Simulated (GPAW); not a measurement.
Crystal: BN.

```
N B
1.0
     0.00000    1.81300    1.81300
     1.81300    0.00000    1.81300
     1.81300    1.81300    0.00000
N B
1 1
Direct
  0.25000 0.25000 0.25000
  0.00000 0.00000 0.00000
```

The cell is a database's computed one.

- Program: GPAW 26.7.0
- Task: relaxation of cell and atoms
- Functional: PBEsol
- Dispersion: D3(BJ)+ATM
- Potentials or basis: PAW data sets generated in the run's folder for this functional
- Cutoff: 800 eV
- Basis: pw
- k mesh: 13 × 13 × 13
- Occupations: fermi-dirac, width 0.05 eV
- Spin: no spin polarisation

At the start: pressure -10.5 GPa; volume 5.96 Å³/atom.

Problem. Where does the relaxation end?

Solution. Over 3 steps the energy falls by 4.0 meV/atom and the volume is 5.79 Å³/atom (-2.8 %); space group F-43m (No. 216, to 0.05 Å).

Step by step:
```csv
step,energy change (eV),largest force (eV/Å),pressure (GPa),volume (Å³)
1,0.0000,0.0000,-10.47,11.92
2,-0.0047,0.0000,-7.44,11.82
3,-0.0081,0.0000,0.18,11.59
```

Final structure:
```
N B
1.0
     0.00000    1.79602    1.79602
     1.79602    0.00000    1.79602
     1.79602    1.79602    0.00000
N B
1 1
Direct
  0.25000 0.25000 0.25000
  0.00000 0.00000 0.00000
```

Caveat: the real-space grid changes only in steps as the cell moves.

Cost: the GPAW run behind this (2 atoms in its input) took 1.9 min of wall time on one thread of Intel Xeon at 2.5 GHz (Skylake/Cascade Lake). The host was shared, so the time is rough.
